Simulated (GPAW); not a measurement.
Runs of GPAW 26.7.0 on CdI2. Symmetry: P-3m1, No. 164, trigonal system. Conventional cell: a = 4.244 Å, b = 4.244 Å, c = 6.859 Å, α = 90.00°, β = 90.00°, γ = 120.00°. Around I (site symmetry 3m) lie 3 Cd at 2.99 Å. Cd (site symmetry -3m) is surrounded by 6 I at 2.99 Å. 

```tsv
task	level	potentials or basis	band path	band points	gap on the mesh (eV)	pressure (GPa)	V0 of scaled cells (Å³/atom)	B0 (GPa)	largest force (eV/Å)
band structure	LDA	the program's PAW data sets (release 1.2.1) made for this functional, pw	GMKGALHA,LM,KH	100	2.25	-1.8	-	-	0.23
equation of state	LDA	the program's PAW data sets (release 1.2.1) made for this functional, pw	-	-	-	-	(a)	(c)	-
equation of state	PBEsol	PAW data sets generated in the run's folder for this functional, pw	-	-	-	-	35.26	35	-
band structure	PBEsol	PAW data sets generated in the run's folder for this functional, pw	GMKGALHA,LM,KH	100	(b)	-0.4	-	-	0.10
```

Alike in all rows: no spin polarisation; cell as given; k mesh 6 × 6 × 3; cutoff (eV) 600; smearing fermi-dirac 0.05 eV.

Estimate the missing entries.

(a) 33.89; (b) 2.36; (c) 41.

Caveats: spin-orbit coupling is left out, which moves the levels of the heavy elements (some runs); the cell was scaled at fixed shape and fractional positions, which overstates the stiffness of a crystal with free parameters, most of all of layers and chains (some runs); this functional lacks dispersion, which binds the layers, so the pressure and a relaxed spacing across them are unreliable (some runs).

A k mesh can miss the band edges, and the runs leave out spin-orbit coupling on Cd, I.

Runs at the PBE level aren't shown here.

Wall-clock times with 3 atoms in the input: PBEsol equation of state, 78 s; LDA equation of state, 2.3 min; LDA band structure, 2.3 min; PBEsol band structure, 2.4 min. They ran on one thread of AMD EPYC 9R45 (Zen 5) or Arm Neoverse V2. The times give a sense of scale, and aren't a controlled comparison. The hosts were shared with other jobs.
